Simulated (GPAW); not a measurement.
# AlCu (P1) in GPAW: convergence with smearing width (eV)

Aim: find how far smearing width (eV) must go before the results for AlCu settle, at LDA. This setting moves, with any that are tied to it; all else stays.

Everything below comes from runs of GPAW 26.7.0. Logs are shortened: lines on timing, memory, paths and dates and some standing lists are left out, and cuts for length are marked. The log counts tension as positive stress, the text compression.

**1. The cell of the first run**

The typed cell holds 2 atoms: a = 2.998 Å, b = 2.998 Å, c = 2.998 Å, α = 90.00°, β = 90.00°, γ = 90.00°.

The cell comes from a database or a generator and needn't be the stable form of this composition.

The cell isn't the ideal one: atoms moved at random, drawn with an rms of 0.15 Å.

**2. With smearing width (eV) 0.5**

run.py

```python
from ase.dft.bandgap import bandgap
from ase.io import read, write
from ase.units import GPa
from gpaw import GPAW, PW

atoms = read('POSCAR')

calc = GPAW(mode=PW(600),
            xc='LDA',
            kpts={'size': (6, 6, 6), 'gamma': True},
            occupations={'name': 'methfessel-paxton', 'order': 0, 'width': 0.5},
            nbands=17,
            convergence={'density': 1e-05, 'energy': 1e-05},
            maxiter=100,
            txt='gpaw.txt')
atoms.calc = calc
energy = atoms.get_potential_energy()
forces = atoms.get_forces()
stress = atoms.get_stress()
calc.write('gs.gpw')
write('result.traj', atoms)
print(f'Energy: {energy:.6f} eV')
print('Forces (eV/A):')
print(forces.round(4))
print('Stress (GPa):', (stress / GPa).round(3))
print('Fermi level:', round(calc.get_fermi_level(), 4), 'eV')
print(f'Gap: {bandgap(calc)[0]:.4f} eV, direct: {bandgap(calc, direct=True)[0]:.4f} eV')
```

POSCAR

```
AlCu
1.0
    2.9975090000      0.0000000000      0.0000000000
    0.0000000000      2.9975090000      0.0000000000
    0.0000000000      0.0000000000      2.9975090000
Cu Al
1 1
Direct
    0.5322930000      0.4676950000      0.4859300000
   -0.0522110000      0.0604540000      0.0049620000
```

Potentials or basis: the program's PAW data sets (release 1.2.1) made for this functional, pw.

Run with:

```
OMP_NUM_THREADS=1 python run.py
```

gpaw.txt:

```text
__  _  _
 | _ |_)|_||  |
 |__||  | ||/\| - 26.7.0

Input parameters:
  mode=PW(ecut=600.0),
  convergence={'density': 1e-05, 'energy': 1e-05},
  kpts=MonkhorstPack(size=(6, 6, 6), gamma=True),
  maxiter=100,
  nbands=17,
  occupations=Occupations(name='methfessel-paxton', order=0, width=0.5),
  xc=XC(name='LDA')

Diagonalizing LCAO Hamiltonian
Converting LCAO to pw mode
   .------.
  /|      |
 * |      |
 | |  Cu  |
 | .------.
 |/      /
 *------Al

Atoms  # Å, Bohr magnetons
|   | symbol |         x |        y |        z |    initial magnetic moments |
|---|--------|-----------|----------|----------|-----------------------------|
| 0 |     Cu |  1.595553 | 1.401920 | 1.456580 | ( 0.0000,  0.0000,  0.0000) |
| 1 |     Al | -0.156503 | 0.181211 | 0.014874 | ( 0.0000,  0.0000,  0.0000) |

Unit cell  # Å
| periodic |        x |        y |        z |  lengths |    angles |
|----------|----------|----------|----------|----------|-----------|
|      yes | 2.997509 | 0.000000 | 0.000000 | 2.997509 | 90.000000 |
|      yes | 0.000000 | 2.997509 | 0.000000 | 2.997509 | 90.000000 |
|      yes | 0.000000 | 0.000000 | 2.997509 | 2.997509 | 90.000000 |

Number of symmetries: 1
Symmetry operations  # r_c * U_cc + t_c -> r_c
|   | kind |            matrix            |
|---|------|------------------------------|
| 0 |  E   |  1, 0, 0,  0, 1, 0,  0, 0, 1 |

BZ-sampling:
  Number of BZ points: 216
  Number of IBZ points: 112

  Monkhorst-Pack size: [6, 6, 6]
  Monkhorst-Pack shift: [0.08333333333333333, 0.08333333333333333, 0.08333333333333333]

K-points  # in reciprocal-cell coordinates
|     |                                coordinates |     weight |
|-----|--------------------------------------------|------------|
|   0 | (  0.00000000,   0.00000000,   0.00000000) | 0.00462963 |
|   1 | (  0.00000000,   0.00000000,   0.16666667) | 0.00925926 |
|   2 | (  0.00000000,   0.00000000,   0.33333333) | 0.00925926 |
|   3 | (  0.00000000,   0.00000000,   0.50000000) | 0.00462963 |
|   4 | (  0.00000000,   0.16666667,  -0.33333333) | 0.00925926 |
|   5 | (  0.00000000,   0.16666667,  -0.16666667) | 0.00925926 |
|   6 | (  0.00000000,   0.16666667,   0.00000000) | 0.00925926 |
|   7 | (  0.00000000,   0.16666667,   0.16666667) | 0.00925926 |
|   8 | (  0.00000000,   0.16666667,   0.33333333) | 0.00925926 |
|   9 | (  0.00000000,   0.16666667,   0.50000000) | 0.00925926 |
| ... |                                            |            |
| 111 | (  0.50000000,   0.50000000,   0.50000000) | 0.00462963 |

Plane wave coefficients: 922
Cutoff: 600.0 eV

Spin-components: 1 (collinear spins)
Bands:           17
Projectors:      11
Spin-degeneracy: 2
Datatype:        complex128

Parallelization:
  kpt:    1
  domain: 1
  band:   1

Density:
  Valence electrons: 14.0
  Components: 1
  Grid points: [18 18 18]
  Charge: 0.0  # |e|

Potential:
  Grid points: [18 18 18]

species:
  Cu:
    name:    Copper
    Z:       29.0
    valence: 11
    core:    18
    charge:  0.0  # [|e|]
    compensation charges:
      type: gauss
      rc: 0.33  # [Å]
      lmax: 2
    cutoffs:
      filter: 2.06  # [Å]
      core: 2.43  # [Å]
    projectors
    | kind |    occ | energy [eV] | rcut [Å] |
    |------|--------|-------------|----------|
    |   4s |  1.000 |      -4.857 |    1.164 |
    |   4p |  0.000 |      -0.783 |    1.164 |
    |   3d | 10.000 |      -5.324 |    1.058 |
    |    s |        |      22.354 |    1.164 |
    |    p |        |      26.429 |    1.164 |
    |    d |        |      21.887 |    1.058 |

    Using partial waves for Cu as LCAO basis

  Al:
    name:    Aluminium
    Z:       13.0
    valence: 3
    core:    10
    charge:  0.0  # [|e|]
    compensation charges:
      type: gauss
      rc: 0.34  # [Å]
      lmax: 2
    cutoffs:
      filter: 1.91  # [Å]
      core: 2.36  # [Å]
    projectors
    | kind |    occ | energy [eV] | rcut [Å] |
    |------|--------|-------------|----------|
    |   3s |  2.000 |      -7.830 |    1.085 |
    |   3p |  1.000 |      -2.783 |    1.085 |
    |    s |        |      19.382 |    1.085 |
    |    p |        |      24.428 |    1.085 |
    |    d |        |       0.000 |    1.085 |

    Using partial waves for Al as LCAO basis

Reference energy: -51529.518355  # eV

eigensolver:
  PPCG
  Converge bands: occupied
  niter=2

density mixing:
  MSR1-Mixer
  Pratt-step length: 0.05
  Maximum mixing coefficient: 0.75
  Old densities: 10
  SVD Regularization: 0.005
  Good broyden scale: 1.0
  Trust region scale: 1.0
  Backstep threshold: 4.0
  History deletion threshold: 6.0
  Fourier metric: weight=20.0, sigma=0.015

occupation numbers:
  Methfessel-Paxton:
    width: 0.5000  # eV
    order: 0

poisson solver:
  ecut: 4800.0  # eV

xc functional:
  name: None

convergence criteria:
- Maximum integral of absolute [dens]ity change: 1e-05 electrons / valence electron
- Maximum [total energy] change in last 3 cyles: 1e-05 eV / valence electron
- Maximum integral of absolute [eigenst]ate change: 4e-08 eV^2 / valence electron
maximum number of iterations: 100

SCF iterations
|iter     | |      energy | eigst |  dens |
|---------|-|-------------|-------|-------|
|iter:   1| |  -10.974987 | +0.48 |       |
|iter:   2| |   -9.847270 | -1.69 | -0.74 |
|iter:   3| |   -8.977143 | -1.23 | -0.90 |
|iter:   4| |   -8.919050 | -2.70 | -1.33 |
|iter:   5| |   -8.883119 | -2.52 | -1.54 |
|iter:   6| |   -8.881801 | -4.30 | -2.34 |
|iter:   7| |   -8.881533 | -4.73 | -2.65 |
|iter:   8| |   -8.881548 | -6.20 | -3.51 |
|iter:   9| |   -8.881552c| -7.08 | -3.95 |
|iter:  10| |   -8.881549c| -7.96c| -4.24 |
|iter:  11| |   -8.881548c| -8.48c| -4.65 |
|iter:  12| |   -8.881548c| -8.76c| -5.41c|

Converged in 12 steps
Energy contributions relative to reference atoms: (reference = -51529.518355)

Energy contributions:
  Kinetic:          -6.823190
  Coulomb:           6.728100
  Zero:              0.009899
  External:          0.000000
  Xc:               -8.752378
  Entropy:          -0.087960
  Spinorbit:         0.000000
  ----------------------------
  Free energy:      -8.925528
  Extrapolated:     -8.881548

dipole moment: (4.400362, -4.271661, -5.111407)  # |e|*Ang

Fermi level: 8.359
Eigenvalues  # (at kpt = [0.000, 0.000, 0.000])
| band index |      eig [eV] | occ [0-2] |
|------------|---------------|-----------|
|          0 |        -3.021 |     2.000 |
|          1 |         3.330 |     2.000 |
|          2 |         3.383 |     2.000 |
|          3 |         4.284 |     2.000 |
|          4 |         4.416 |     2.000 |
|          5 |         4.430 |     2.000 |
|          6 |        12.256 |     0.000 |
|          7 |        12.326 |     0.000 |
|          8 |        12.445 |     0.000 |
|          9 |        14.850 |     0.000 |
|         10 |        14.902 |     0.000 |
|         11 |        17.723 |     0.000 |
|         12 |        26.365 |     0.000 |
|         13 |        26.423 |     0.000 |
|        ... |               |           |
|         16 |        29.280 |     0.000 |

No gap
No difference between direct/indirect transitions

Forces  # eV/Ang
|        x |        y |        z |
|----------|----------|----------|
| -1.13130 |  1.18926 |  0.32121 |  # Cu   0
|  1.13129 | -1.18926 | -0.32121 |  # Al   1

Stress tensor  # eV/Ang^3
|        x |         y |         z |
|----------|-----------|-----------|
| 0.009962 |  0.045937 |  0.011809 |
| 0.045937 |  0.012662 | -0.012486 |
| 0.011809 | -0.012486 | -0.007900 |

# Writing to gs.gpw (mode='')
```

Wall time 40 s (1 thread of Arm Neoverse V1, shared host); peak memory 0.17 GiB.

Results:

| Item | Value |
| --- | --- |
| Free energy | -8.9255 eV |
| Pressure | -0.8 GPa |
| Largest force | 1.673 eV/Å |
| Band gap on the k mesh | none (metal or under the smearing width) |

**3. With smearing width (eV) 0.3**

Edit run.py of step 2 so:

```diff
@@ -10,3 +10,3 @@
             kpts={'size': (6, 6, 6), 'gamma': True},
-            occupations={'name': 'methfessel-paxton', 'order': 0, 'width': 0.5},
+            occupations={'name': 'methfessel-paxton', 'order': 0, 'width': 0.3},
             nbands=17,
```

POSCAR is that of step 2.

Potentials or basis: the program's PAW data sets (release 1.2.1) made for this functional, pw.

Run with:

```
OMP_NUM_THREADS=1 python run.py
```

Run time: 41 s. Hardware: 1 thread of Arm Neoverse V1, shared host; peak memory 0.17 GiB.

What came out:

- Free energy: -8.8928 eV
- Pressure: -0.7 GPa
- Largest force: 1.672 eV/Å
- Band gap on the k mesh: none (metal or under the smearing width)

**4. With smearing width (eV) 0.2**

Edit run.py of step 3 so:

```diff
@@ -10,3 +10,3 @@
             kpts={'size': (6, 6, 6), 'gamma': True},
-            occupations={'name': 'methfessel-paxton', 'order': 0, 'width': 0.3},
+            occupations={'name': 'methfessel-paxton', 'order': 0, 'width': 0.2},
             nbands=17,
```

POSCAR is that of step 3.

Run with:

```
OMP_NUM_THREADS=1 python run.py
```

It took 41 s on 1 thread of Arm Neoverse V1, shared host; peak memory 0.17 GiB.

Results (log left out):

| Quantity | Value |
| --- | --- |
| Free energy | -8.8785 eV |
| Pressure | -0.5 GPa |
| Largest force | 1.671 eV/Å |
| Band gap on the k mesh | none (metal or under the smearing width) |

**5. With smearing width (eV) 0.15**

Edit run.py of step 4 so:

```diff
@@ -10,3 +10,3 @@
             kpts={'size': (6, 6, 6), 'gamma': True},
-            occupations={'name': 'methfessel-paxton', 'order': 0, 'width': 0.2},
+            occupations={'name': 'methfessel-paxton', 'order': 0, 'width': 0.15},
             nbands=17,
```

POSCAR is that of step 4.

Run with:

```
OMP_NUM_THREADS=1 python run.py
```

Run time: 41 s. Hardware: 1 thread of Arm Neoverse V1, shared host; peak memory 0.17 GiB.

It converged, with:

```yaml
Free_energy: -8.8723 eV
Pressure: -0.4 GPa
Largest_force: 1.671 eV/Å
Band_gap_on_the_k_mesh: none (metal or under the smearing width)
```

**6. With smearing width (eV) 0.1**

Edit run.py of step 5 so:

```diff
@@ -10,3 +10,3 @@
             kpts={'size': (6, 6, 6), 'gamma': True},
-            occupations={'name': 'methfessel-paxton', 'order': 0, 'width': 0.15},
+            occupations={'name': 'methfessel-paxton', 'order': 0, 'width': 0.1},
             nbands=17,
```

POSCAR is that of step 5.

Potentials or basis: the program's PAW data sets (release 1.2.1) made for this functional, pw.

Run with:

```
OMP_NUM_THREADS=1 python run.py
```

It took 41 s on 1 thread of Arm Neoverse V1, shared host; peak memory 0.17 GiB.

The run converged. Its results:

- Free energy: -8.8671 eV
- Pressure: -0.3 GPa
- Largest force: 1.671 eV/Å
- Band gap on the k mesh: none (metal or under the smearing width)

**7. With smearing width (eV) 0.05**

Edit run.py of step 6 so:

```diff
@@ -10,3 +10,3 @@
             kpts={'size': (6, 6, 6), 'gamma': True},
-            occupations={'name': 'methfessel-paxton', 'order': 0, 'width': 0.1},
+            occupations={'name': 'methfessel-paxton', 'order': 0, 'width': 0.05},
             nbands=17,
```

POSCAR is that of step 6.

Run with:

```
OMP_NUM_THREADS=1 python run.py
```

Wall time 41 s (1 thread of Arm Neoverse V1, shared host); peak memory 0.17 GiB.

The run converged. Its results:

```
Free energy            : -8.8632 eV
Pressure               : -0.1 GPa
Largest force          : 1.670 eV/Å
Band gap on the k mesh : none (metal or under the smearing width)
```

**8. With smearing width (eV) 0.025**

Edit run.py of step 7 so:

```diff
@@ -10,3 +10,3 @@
             kpts={'size': (6, 6, 6), 'gamma': True},
-            occupations={'name': 'methfessel-paxton', 'order': 0, 'width': 0.05},
+            occupations={'name': 'methfessel-paxton', 'order': 0, 'width': 0.025},
             nbands=17,
```

POSCAR is that of step 7.

Run with:

```
OMP_NUM_THREADS=1 python run.py
```

Wall time 40 s (1 thread of Arm Neoverse V1, shared host); peak memory 0.17 GiB.

It converged, with:

- Free energy: -8.8619 eV
- Pressure: 0.0 GPa
- Largest force: 1.668 eV/Å
- Band gap on the k mesh: none (metal or under the smearing width)

**9. With smearing width (eV) 0.01**

Edit run.py of step 8 so:

```diff
@@ -10,3 +10,3 @@
             kpts={'size': (6, 6, 6), 'gamma': True},
-            occupations={'name': 'methfessel-paxton', 'order': 0, 'width': 0.025},
+            occupations={'name': 'methfessel-paxton', 'order': 0, 'width': 0.01},
             nbands=17,
```

POSCAR is that of step 8.

Potentials or basis: the program's PAW data sets (release 1.2.1) made for this functional, pw.

Run with:

```
OMP_NUM_THREADS=1 python run.py
```

It took 40 s on 1 thread of Arm Neoverse V1, shared host; peak memory 0.17 GiB.

Results (log left out):

| Quantity | Value |
| --- | --- |
| Free energy | -8.8616 eV |
| Pressure | 0.0 GPa |
| Largest force | 1.670 eV/Å |
| Band gap on the k mesh | none (metal or under the smearing width) |

**10. Summary**

```tsv
smearing width (eV)	energy less the tightest run, at zero smearing (meV/atom)	pressure (GPa)	largest force (eV/Å)	SCF cycles	CPU time (s)	peak memory (GiB)
0.5	-10.02	-0.79	1.673	12	40	0.17
0.3	-4.27	-0.67	1.672	12	41	0.17
0.2	-1.94	-0.53	1.671	12	41	0.17
0.15	-1.14	-0.43	1.671	12	41	0.17
0.1	-0.49	-0.31	1.671	12	41	0.17
0.05	-0.04	-0.15	1.670	12	41	0.17
0.025	-0.02	-0.04	1.668	12	40	0.17
0.01	0.00	0.01	1.670	12	40	0.17
```

Against the tightest run, the energy stays within 1 meV/atom from 0.1 on; the pressure stays within 0.1 GPa from 0.025 on; the largest force stays within 0.005 eV/Å from 0.5 on. Narrower smearing needs a denser k mesh, so at a fixed mesh the narrowest width isn't the most accurate. The tightest run that finished is the yardstick and may itself not be fully converged.

Caveats: with these Cu and Au data sets, volumes or pressures lay over 1.5 % or 2 GPa off other programs in two to four cells of ten.
